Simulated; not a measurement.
# CoSi2: band structure with r2SCAN

Crystal: CoSi2.

```
Co Si
1.0
     0.00000    2.67800    2.67800
     2.67800    0.00000    2.67800
     2.67800    2.67800    0.00000
Co Si
1 2
Direct
  0.00000 0.00000 0.00000
  0.75000 0.75000 0.75000
  0.25000 0.25000 0.25000
```

| Item | Value |
| --- | --- |
| Program | unnamed code |
| Task | band structure |
| Functional | r2SCAN |
| Potentials or basis | all-electron LAPW, scalar-relativistic |
| Cutoff | 274 eV (chosen from the basis error) |
| Basis error allowed | 0.002 eV/atom |
| k mesh | 9 × 9 × 9 |
| Occupations | fermi-dirac, width 0.05 eV |
| Spin | collinear spin, ferromagnetic start |
| Starting moments | [2.0, 0.0, 0.0] μB |

| Quantity | Value |
| --- | --- |
| Pressure | -4.2 GPa |
| Band gap along the path | none (metal or under the smearing width) |
| Net moment | 0.00 μB per cell |
| Absolute moment | 0.00 μB per cell |

Levels at the corners of the path, in eV from the Fermi level:
Spin up:
```tsv
point	band 18	band 19	band 20	band 21	band 22	band 23	band 24	band 25
Γ	-2.00	1.25	3.58	3.58	3.58	3.66	3.66	3.66
X	-2.00	-1.94	-1.94	-1.39	1.84	3.18	8.94	10.32
W	-2.34	-1.94	-1.52	-0.72	3.94	3.94	6.24	7.03
K	-2.24	-1.75	-1.27	-1.03	2.23	5.32	6.18	8.26
Γ	-2.00	1.25	3.58	3.58	3.58	3.66	3.66	3.66
L	-1.66	-1.66	-0.55	-0.55	3.16	3.64	3.64	4.80
U	-2.24	-1.75	-1.27	-1.03	2.23	5.32	6.18	8.26
W	-2.34	-1.94	-1.52	-0.72	3.94	3.94	6.24	7.03
```
Spin down:
| point | band 17 | band 18 | band 19 | band 20 | band 21 | band 22 | band 23 | band 24 | band 25 | band 26 |
| --- | --- | --- | --- | --- | --- | --- | --- | --- | --- | --- |
| Γ | -2.00 | -2.00 | 1.25 | 3.58 | 3.58 | 3.58 | 3.66 | 3.66 | 3.66 | 6.14 |
| X | -3.90 | -2.00 | -1.94 | -1.94 | -1.39 | 1.84 | 3.18 | 8.94 | 10.32 | 10.32 |
| W | -2.34 | -2.34 | -1.94 | -1.52 | -0.72 | 3.94 | 3.94 | 6.24 | 7.03 | 10.24 |
| K | -3.63 | -2.24 | -1.75 | -1.27 | -1.03 | 2.23 | 5.32 | 6.18 | 8.26 | 10.49 |
| Γ | -2.00 | -2.00 | 1.25 | 3.58 | 3.58 | 3.58 | 3.66 | 3.66 | 3.66 | 6.14 |
| L | -2.19 | -1.66 | -1.66 | -0.55 | -0.55 | 3.16 | 3.64 | 3.64 | 4.80 | 10.93 |
| U | -3.63 | -2.24 | -1.75 | -1.27 | -1.03 | 2.23 | 5.32 | 6.18 | 8.26 | 10.49 |
| W | -2.34 | -2.34 | -1.94 | -1.52 | -0.72 | 3.94 | 3.94 | 6.24 | 7.03 | 10.24 |

Wall time 16 s on 4 threads of Arm Neoverse V2, with other jobs on the host, peak memory 0.56 GiB.

Caveat: the starting moments collapsed, and a magnetic state may lie lower; the starting moments weren't kept.
